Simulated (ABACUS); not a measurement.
# ZrC (Fm-3m) in ABACUS: notebook

Runs on ZrC. Level: PBE. Tasks: single point, relaxation of cell and atoms.

All numbers are computed with ABACUS 3.10.1; they aren't measurements. Logs are shortened: lines on timing, memory, paths and dates and some standing lists are left out, and cuts for length are marked.

### Step 1. Starting point

It takes space group Fm-3m (No. 225, cubic). The conventional cell has a = 4.730 Å, b = 4.730 Å, c = 4.730 Å, α = 90.00°, β = 90.00°, γ = 90.00°. Zr (site symmetry m-3m) has 6 C at 2.37 Å as nearest neighbours. Around C (site symmetry m-3m) lie 6 Zr at 2.37 Å.

### Step 2. Single point, PBE

Input file INPUT:

```
INPUT_PARAMETERS
suffix              ZrC
calculation         scf
basis_type          lcao
pseudo_dir          ./
orbital_dir         ./
symmetry            1
dft_functional      pbe
ecutwfc             100
pseudo_rcut         7
nspin               1
nbands              18
ks_solver           genelpa
smearing_method     fd
smearing_sigma      0.00367493
scf_thr             1e-07
scf_nmax            100
mixing_type         broyden
mixing_beta         0.7
cal_force           1
cal_stress          1
out_mul             1
out_chg             1
out_pot             2
out_elf             1
```

Input file STRU:

```
ATOMIC_SPECIES
Zr 91.2240 Zr.upf
C 12.0110 C.upf

NUMERICAL_ORBITAL
Zr_confined-atom_8au_3s2p2d1f.orb
C_confined-atom_6au_2s2p1d.orb

LATTICE_CONSTANT
1.8897261246

LATTICE_VECTORS
0.0000000000 2.3650000000 2.3650000000
2.3650000000 0.0000000000 2.3650000000
2.3650000000 2.3650000000 0.0000000000

ATOMIC_POSITIONS
Direct

Zr
0.0
1
0.5000000000 0.5000000000 0.5000000000 1 1 1

C
0.0
1
0.0000000000 0.0000000000 0.0000000000 1 1 1
```

Input file KPT:

```
K_POINTS
0
Gamma
9 9 9 0 0 0
```

Potentials or basis: PseudoDojo NC SR 0.5 PBE stringent, DZP LCAO (the cutoffs set its grid).

Started as:

```
OMP_NUM_THREADS=1 mpirun -np 4 abacus > log
```

running log:

```text
ABACUS v3.10.1

               Atomic-orbital Based Ab-initio Computation at UStc

 ------------------------------------------------------------------------------------

 READING GENERAL INFORMATION
                           global_out_dir = OUT.ZrC/
                           global_in_card = INPUT
                               pseudo_dir = ./
                              orbital_dir = ./
                                    DSIZE = 4
                                    GSIZE = 1

 READING UNITCELL INFORMATION
                                    ntype = 2
                  lattice constant (Bohr) = 1.88973
              lattice constant (Angstrom) = 1

 READING ATOM TYPE 1
                               atom label = Zr
                      L=0, number of zeta = 3
                      L=1, number of zeta = 2
                      L=2, number of zeta = 2
                      L=3, number of zeta = 1
             number of atom for this type = 1

 READING ATOM TYPE 2
                               atom label = C
                      L=0, number of zeta = 2
                      L=1, number of zeta = 2
                      L=2, number of zeta = 1
             number of atom for this type = 1

                        TOTAL ATOM NUMBER = 2
DIRECT COORDINATES
    atom                   x                   y                   z     mag                  vx                  vy                  vz
taud_Zr1            0.5000000000        0.5000000000        0.5000000000  0.0000        0.0000000000        0.0000000000        0.0000000000
taud_C1            0.0000000000        0.0000000000        0.0000000000  0.0000        0.0000000000        0.0000000000        0.0000000000

                          Volume (Bohr^3) = 178.534
                             Volume (A^3) = 26.4559

 Lattice vectors: (Cartesian coordinate: in unit of a_0)
                   +0              +2.365              +2.365
               +2.365                  +0              +2.365
               +2.365              +2.365                  +0
 Reciprocal vectors: (Cartesian coordinate: in unit of 2 pi/a_0)
            -0.211416           +0.211416           +0.211416
            +0.211416           -0.211416           +0.211416
            +0.211416           +0.211416           -0.211416
 The esolver type has been set to : ksdft_lcao

                PAO radial cut off (Bohr) = 7

 Read in pseudopotential file is Zr.upf
                     pseudopotential type = NC
          exchange-correlation functional = PBE
                 nonlocal core correction = 1
                        valence electrons = 12
                                     lmax = 2
                           number of zeta = 4
                     number of projectors = 6
                           L of projector = 0
[... 5 lines left out ...]
                PAO radial cut off (Bohr) = 7

 Read in pseudopotential file is C.upf
                     pseudopotential type = NC
          exchange-correlation functional = PBE
                 nonlocal core correction = 1
                        valence electrons = 4
                                     lmax = 1
                           number of zeta = 2
                     number of projectors = 4
                           L of projector = 0
                           L of projector = 0
                           L of projector = 1
                           L of projector = 1
     initial pseudo atomic orbital number = 14

 SETUP THE ELECTRONS NUMBER
            electron number of element Zr = 12
      total electron number of element Zr = 12
             electron number of element C = 4
       total electron number of element C = 4
            AUTOSET number of electrons:  = 16
                           occupied bands = 8
                                   NLOCAL = 39
                                   NBANDS = 18
                                   NBANDS = 18
                                   NLOCAL = 39

%%%%%%%%%%%%%%%%%%%%%%%%%%%%%%%%%%%%%%%%%%%%%%%%%%%%%%%%%%%%%%%%%%%%%%%%%%%%%%%%%%%%%%%%%%%%%%%%%%%%%%%%%%
 Warning: the number of valence electrons in pseudopotential > 4 for Zr: [Kr] 4d2 5s2
 Pseudopotentials with additional electrons can yield (more) accurate outcomes, but may be less efficient.
[... 55 lines left out ...]
                       LATTICE CONSTANT A = 4.73
Original cell was already a primitive cell.
                        ROTATION MATRICES = 48
              PURE POINT GROUP OPERATIONS = 48
                   SPACE GROUP OPERATIONS = 48
                              POINT GROUP = O_h
               POINT GROUP IN SPACE GROUP = O_h

 SETUP K-POINTS
                                    nspin = 1
                   Input type of k points = Monkhorst-Pack(Gamma)
                                   nkstot = 729
                       right hand lattice = 1
(for reciprocal lattice: )
                             BRAVAIS TYPE = 2
                     BRAVAIS LATTICE NAME = 02. Cubic I (body-centered)
                                    ibrav = 2
                       right hand lattice = 1
(for k-lattice: )
                             BRAVAIS TYPE = 2
                     BRAVAIS LATTICE NAME = 02. Cubic I (body-centered)
                                    ibrav = 2
                       right hand lattice = 1
                        ROTATION MATRICES = 48
                               nkstot_ibz = 35
K-POINTS REDUCTION ACCORDING TO SYMMETRY
     IBZ    DIRECT_X    DIRECT_Y    DIRECT_Z  WEIGHT  ibz2bz
       1  0.00000000  0.00000000  0.00000000  0.0014       0
       2  0.11111111  0.11111111  0.11111111  0.0110       1
       3  0.22222222  0.22222222  0.22222222  0.0110       2
       4  0.33333333  0.33333333  0.33333333  0.0110       3
       5  0.44444444  0.44444444  0.44444444  0.0110       4
       6  0.11111111  0.11111111  0.00000000  0.0082      10
[... 22 lines left out ...]
      29  0.44444444  0.33333333  0.11111111  0.0329     112
      30 -0.44444444  0.44444444  0.22222222  0.0658     113
[... 5 further k points ...]

                               nkstot now = 35
[... K-POINTS DIRECT COORDINATES: 35 rows ...]

           k-point number in this process = 35
       minimum distributed K point number = 35
[... stars of the k points ...]

[... K-POINTS CARTESIAN COORDINATES: 35 rows ...]

[... K-POINTS DIRECT COORDINATES: 35 rows ...]

 SETUP PLANE WAVES FOR WAVE FUNCTIONS
     energy cutoff for wavefunc (unit:Ry) = 100
              fft grid for wave functions = [ 45, 45, 45 ]
                    number of plane waves = 4015
                         number of sticks = 337

 PARALLEL PW FOR WAVE FUNCTIONS
     PROC   COLUMNS(POT)             PW
        1             84           1005
        2             84           1003
        3             85           1004
        4             84           1003
 --------------- sum -------------------
        4            337           4015

 SET NONLOCAL PSEUDOPOTENTIAL PROJECTORS
 SET NONLOCAL PSEUDOPOTENTIAL PROJECTORS
 max number of nonlocal projetors among all species is 6

 -------------------------------------------
 SELF-CONSISTENT
 -------------------------------------------

 SETUP SEARCHING RADIUS FOR PROGRAM TO SEARCH ADJACENT ATOMS
                  longest orb rcut (Bohr) = 8
   longest nonlocal projector rcut (Bohr) = 1.58
                     search radius (Bohr) = 19.2
              searching radius is (Bohr)) = 19.2
         searching radius unit is (Bohr)) = 1.89
                         PeriodicBoundary = 1
                        Radius(unit:lat0) = 10.1
                                   glayer = [ 5, 5, 5 ]
                             glayer_minus = [ 4, 4, 4 ]

Find the coordinate range of the input atom(unit:lat0).
                                  min_tau = [ -18.9, -18.9, -18.9 ]
                                  max_tau = [ 21.3, 21.3, 21.3 ]
                                BoxNumber = [ 9, 9, 9 ]

 SETUP EXTENDED REAL SPACE GRID FOR GRID INTEGRATION
                          real space grid = [ 45, 45, 45 ]
                 big cell numbers in grid = [ 15, 15, 15 ]
             meshcell numbers in big cell = [ 3, 3, 3 ]
                        extended fft grid = [ 24, 24, 24 ]
                dimension of extened grid = [ 64, 64, 64 ]
                            UnitCellTotal = 125
              Atom number in sub-FFT-grid = 2
    Local orbitals number in sub-FFT-grid = 39
                                ParaV.nnr = 30788
                                 init_chg = atomic

 LCAO ALGORITHM --------------- ION=   1  ELEC=   1--------------------------------

 Density error is 0.164284189514
----------------------------------------------------------
     Energy           Rydberg                 eV
----------------------------------------------------------
 E_KohnSham     -113.0998757310      -1538.8027530329
 E_Harris       -114.7532053740      -1561.2974568501
 E_Fermi        0.9965175633         13.5583170182
----------------------------------------------------------
[... 80 lines left out ...]
 Density error is 7.20136567901e-08
----------------------------------------------------------
     Energy           Rydberg                 eV
----------------------------------------------------------
 E_KohnSham     -113.4088602395      -1543.0067029434
 E_KS(sigma->0) -113.4087661265      -1543.0054224693
 E_Harris       -113.4088608223      -1543.0067108728
 E_band         -3.8716025984        -52.6758557293
 E_one_elec     -8.0497296892        -109.5221911332
 E_Hartree      12.7260598685        173.1469273010
 E_xc           -24.3107405446       -330.7645940060
 E_Ewald        -93.7742616481       -1275.8642841571
 E_entropy(-TS) -0.0001882262        -0.0025609482
 E_descf        0.0000000000         0.0000000000
 E_exx          0.0000000000         0.0000000000
 E_Fermi        1.0770080290         14.6534459859
----------------------------------------------------------

 charge density convergence is achieved
 final etot is -1543.0067029 eV
 EFERMI = 14.653445986 eV
The vacuum level is 9.8470782748 eV

 STATE ENERGY(eV) AND OCCUPATIONS    NSPIN == 1
 1/35 kpoint (Cartesian) = 0.0000 0.0000 0.0000 (736 pws)
       1       -33.5668     0.00274348
       2       -11.2847     0.00274348
       3       -11.2847     0.00274348
       4       -11.2847     0.00274348
       5        3.43648     0.00274348
       6        15.6020    1.58098e-11
[... 98 lines left out ...]
       5        3.78019      0.0164609
       6        13.4982      0.0164609
[... 10 lines left out ...]
      17        34.7013        0.00000
      18        37.0560        0.00000

[... levels at 29 further k points ...]

 correction force for each atom along direction 1 is -1.21208e-14
 correction force for each atom along direction 2 is 2.44960e-14
 correction force for each atom along direction 3 is 2.97069e-14
------------------------------------------------------------------------------------------
 TOTAL-FORCE (eV/Angstrom)
------------------------------------------------------------------------------------------
                       Zr1         0.0000000000         0.0000000000         0.0000000000
                        C1         0.0000000000         0.0000000000         0.0000000000
------------------------------------------------------------------------------------------

----------------------------------------------------------------
 TOTAL-STRESS (KBAR)
----------------------------------------------------------------
       -23.4883992899         0.0000000000        -0.0000000000
        -0.0000000000       -23.4883992899        -0.0000000000
         0.0000000000         0.0000000000       -23.4883992899
----------------------------------------------------------------
 TOTAL-PRESSURE: -23.488399 KBAR

 --------------------------------------------
 !FINAL_ETOT_IS -1543.0067029433544121 eV
 --------------------------------------------
```

Wall time 6 s (4 MPI ranks of AMD EPYC 9R45 (Zen 5), shared host); peak memory 0.44 GiB.

Results:

```yaml
Free_energy: -1543.0067 eV
Pressure: -2.3 GPa
Band_gap_on_the_k_mesh: none (metal or under the smearing width)
Mulliken_charges: Zr +0.55; C -0.55 e
```

Levels at points of the mesh, in eV from the Fermi level:
```tsv
k point	band 4	band 5	band 6	band 7	band 8	band 9	band 10	band 11	band 12	band 13
(0.00, 0.00, 0.00)	-25.94	-11.22	0.95	0.95	0.95	1.09	1.09	1.09	2.76	2.76
```

Caveat: the atomic orbitals were generated for these runs and aren't a published set; Mulliken charges move with the basis; the basis of atomic orbitals isn't converged, which shifts pressures, moduli and gaps.

### Step 3. Relaxation of cell and atoms, PBE

Edit INPUT of step 2 so:

```diff
@@ -2,3 +2,3 @@
 suffix              ZrC
-calculation         scf
+calculation         cell-relax
 basis_type          lcao
@@ -11,3 +11,3 @@
 nspin               1
-nbands              18
+nbands              12
 ks_solver           genelpa
@@ -22,4 +22,6 @@
 out_mul             1
-out_chg             1
-out_pot             2
-out_elf             1
+relax_nmax          60
+force_thr_ev        0.01
+relax_method        cg
+out_stru            1
+stress_thr          0.5
```

STRU is that of step 2.

KPT is that of step 2.

Potentials or basis: PseudoDojo NC SR 0.5 PBE stringent, DZP LCAO (the cutoffs set its grid).

Started as:

```
OMP_NUM_THREADS=1 mpirun -np 4 abacus > log
```

It took 12 s on 4 MPI ranks of AMD EPYC 9R45 (Zen 5), shared host; peak memory 0.44 GiB.

It converged, with:

```yaml
Free_energy: -1543.0089 eV
Relaxed_volume: 13.08 Å³/atom
Relaxed_cell: a = 3.332 Å, b = 3.332 Å, c = 3.332 Å, α = 60.00°, β = 60.00°, γ = 60.00°
Space_group_after_relaxing_to_0.05_Å: Fm-3m (No. 225)
Energy_gained_by_relaxing: 1.1 meV/atom
Ionic_steps: 3
Pressure_after_relaxing: 0.0 GPa
Mulliken_charges: Zr +0.55; C -0.55 e
```

The path:
```
step  energy change (eV)  largest force (eV/Å)  pressure (GPa)  volume (Å³)
   1              0.0000                0.0000           -2.35        26.46
   2              0.0039                0.0000            4.15        25.69
   3             -0.0022                0.0000           -0.01        26.17
```

Final structure:
```
Zr C
1.0
     0.00000    2.35642    2.35642
     2.35642    0.00000    2.35642
     2.35642    2.35642    0.00000
Zr C
1 1
Direct
  0.50000 0.50000 0.50000
  0.00000 0.00000 0.00000
```

Caveat: the atomic orbitals were generated for these runs and aren't a published set; Mulliken charges move with the basis; the basis of atomic orbitals isn't converged, which shifts pressures, moduli and gaps.

(Part 1 of 2 ends here.)
